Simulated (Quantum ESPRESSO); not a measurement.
**SnS2 (Berndtite-2T) under changes of volume**

One of the cells (22.432 Å³/atom); the others are scaled copies at fixed shape and fractional positions:

```xyz
3
Lattice="3.6390 0.0000 0.0000 -1.8195 3.1515 0.0000 0.0000 0.0000 5.8680" Properties=species:S:1:pos:R:3 pbc="T T T"
Sn    0.0000    0.0000    0.0000
S     1.8195    1.0505    4.4010
S     0.0000    2.1010    1.4670
```

- Program: Quantum ESPRESSO 7.5
- Functional: LDA
- Potentials or basis: PseudoDojo 0.4.1 SR LDA standard
- Cutoff: 980 eV
- Density cutoff: 3918 eV
- k mesh: 8 × 8 × 5
- Occupations: fermi-dirac, width 0.05 eV
- Spin: no spin polarisation

```csv
volume (Å³/atom),energy over the lowest point (meV/atom),pressure (GPa),gap on the mesh (eV),largest force (eV/Å)
21.086,18.76,5.3,1.39,0.681
21.535,6.90,3.1,1.35,0.442
21.983,0.86,1.2,1.30,0.223
22.432,0.00,-0.6,1.26,0.021
22.880,?,?,?,?
23.329,11.65,-3.5,1.18,0.334
23.778,23.19,-4.7,1.14,0.491
```

Q: What does the run at 22.880 Å³/atom give?

A: Energy over the lowest point 3.76 meV/atom; pressure -2.1 GPa; gap on the mesh 1.22 eV; largest force 0.164 eV/Å.

Worked out: A Birch-Murnaghan fit of order 3 (a polynomial in V^(-2/3)) to the other rows has its minimum at 22.28 Å³/atom with B0 = V·E''(V) = 85 GPa and B' = 4.8 at fixed shape and positions, which overstates the stiffness. It gives 3.76 meV/atom at 22.880 Å³/atom, against the run's 3.76, and -dE/dV = -2.1 GPa, against -2.1. A straight line through the other rows of the gap, of slope -2.09 eV per unit of ln V, gives 1.22 eV, against the run's 1.22.

Energies are extrapolated to zero smearing.

Caveats: spin-orbit coupling is left out, which moves the levels of the heavy elements; an odd mesh through Γ misses points on the zone boundary, where band edges often lie.

Cost: 7 timed runs behind this (LDA single point; inputs of 3 atoms) took 53 to 63 s of wall time each (median 60 s), on one thread of Arm Neoverse V1. Launch command: `OMP_NUM_THREADS=1 pw.x -in pw.in > pw.out`. The hosts were shared, so the times are rough.
